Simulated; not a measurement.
Crystal: CrN.

```
Cr N
1.0
     0.00000    2.19986    2.19986
     2.19986    0.00000    2.19986
     2.19986    2.19986    0.00000
Cr N
1 1
Direct
  0.75000 0.75000 0.75000
  0.00000 0.00000 0.00000
```

The cell comes from a database or a generator and needn't be the stable form of this composition.

Base run:

- Program: an electronic-structure code
- Functional: PBEsol
- Potentials or basis: built-in PAW
- Cutoff: 420 eV (not typed: the program's choice for these potentials)
- k mesh: 10 × 10 × 10
- Occupations: fermi-dirac, width 0.05 eV
- Spin: collinear spin, random start
- Starting moments: [-1.38, 0.0] μB

Its results: band gap on the k mesh none (metal or under the smearing width); pressure -9.6 GPa.

Problem. After a change of settings the same cell gave: band gap on the k mesh none (metal or under the smearing width); pressure -19.5 GPa. Which change was it?
A. spin from collinear spin, random start to no spin polarisation
B. spin from collinear spin, random start to collinear spin, ferromagnetic start; moments at the start from [-1.38, 0.0] to [4.5, 0.0]
C. spin from collinear spin, random start to collinear spin, ferromagnetic start; moments at the start from [-1.38, 0.0] to [3.0, 0.0]

Solution. A.

Caveats: the PAW data sets come from PBE, with cores solved anew for the run's functional, which leaves a small shift of forces and pressure; a cell with one magnetic atom can't hold antiferromagnetic order, which such compounds often take (some runs).

Time and hardware: 4 timed runs behind this (PBEsol single point; inputs of 2 atoms) took 0.85 to 2.7 s of wall time each, on 2 threads of AMD EPYC 7R43 (Zen 3). Launch command: `dft run input.yaml --threads 2 --pin off --max-ram 5632MiB --backend cpu --events-out ev --progress --plain --runs-dir out`. The hosts were shared, and the program was a development build.
